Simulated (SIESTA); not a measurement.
# SnP in SIESTA: convergence with real-space mesh cutoff

Input of the first run (real-space mesh cutoff 100 Ry); the others differ in this setting and in those tied to it:

Contents of SnP.fdf:

```
SystemName                      SnP
SystemLabel                     SnP
NumberOfSpecies                 2
NumberOfAtoms                   2
%block ChemicalSpeciesLabel
  1  50 Sn
  2  15 P
%endblock ChemicalSpeciesLabel

LatticeConstant                 1.0 Ang
%block LatticeVectors
     0.0000000000     2.7793363473     2.7793363473
     2.7793363473     0.0000000000     2.7793363473
     2.7793363473     2.7793363473     0.0000000000
%endblock LatticeVectors
AtomicCoordinatesFormat         Fractional
%block AtomicCoordinatesAndAtomicSpecies
     0.5004930000     0.4969460000     0.4955880000  1  Sn
    -0.0145300000     0.0202640000     0.0059150000  2  P
%endblock AtomicCoordinatesAndAtomicSpecies

%block kgrid.MonkhorstPack
    6   0   0  0.0
    0   6   0  0.0
    0   0   6  0.0
%endblock kgrid.MonkhorstPack
XC.Functional                   GGA
XC.Authors                      PBE
PAO.BasisSize                   DZP
PAO.EnergyShift                 0.002 Ry
Mesh.Cutoff                     100 Ry
OccupationFunction              FD
ElectronicTemperature           0.05 eV
MaxSCFIterations                120
SCF.MustConverge                false
SCF.Mixer.Method                Pulay
SCF.Mixer.Weight                0.25
SCF.Mixer.History               8
SCF.DM.Tolerance                5.0e-05
SCF.H.Tolerance                 1.0e-03 eV
WriteForces                     true
Charge.Mulliken                 end
```

Potentials or basis: PseudoDojo 0.4 standard (PBE files), DZP (energy shift 0.002 Ry).

Command:

```sh
$ siesta SnP.fdf > SnP.out 2>&1
```

The cell isn't the ideal one: atoms moved at random, drawn with an rms of 0.05 Å.

The cell comes from a database or a generator and needn't be the stable form of this composition.

Hardware: 1 thread of Arm Neoverse V2, with other jobs on the host.

The values tried are 100 Ry, 150 Ry, 200 Ry, 300 Ry, 400 Ry, 500 Ry, 700 Ry, 900 Ry, 1200 Ry, loosest first. From which on does the energy stay within 1 meV/atom of the tightest run that finished?

From 500 Ry on.

```
real-space mesh cutoff  energy less the tightest run, at zero smearing (meV/atom)  pressure (GPa)  largest force (eV/Å)  SCF cycles  CPU time (s)  peak memory (GiB)
                100 Ry                                                     -97.07            4.24                 0.199          10           8.4               0.15
                150 Ry                                                     -35.93            3.48                 0.207          10            10               0.15
                200 Ry                                                     -10.41            3.13                 0.207          10            14               0.17
                300 Ry                                                      -3.73            3.05                 0.206          10            19               0.19
                400 Ry                                                      -2.03            3.03                 0.206          10            23               0.21
                500 Ry                                                      -0.68            3.01                 0.206          10            36               0.26
                700 Ry                                                      -0.31            3.00                 0.206          10            49               0.31
                900 Ry                                                      -0.14            3.00                 0.206          10            63               0.37
               1200 Ry                                                       0.00            3.00                 0.206          10           100               0.53
```

Against the tightest run, the pressure stays within 0.1 GPa from 300 Ry on; the largest force stays within 0.005 eV/Å from 150 Ry on. Values are those asked for, which the program may round to a finer grid. The tightest run that finished is the yardstick and may itself not be fully converged.

Caveat, for the tightest run too: semicore shells carry a single zeta, which can move pressures by several GPa and volumes by a few percent; the basis of atomic orbitals isn't converged, which shifts pressures, moduli and gaps.
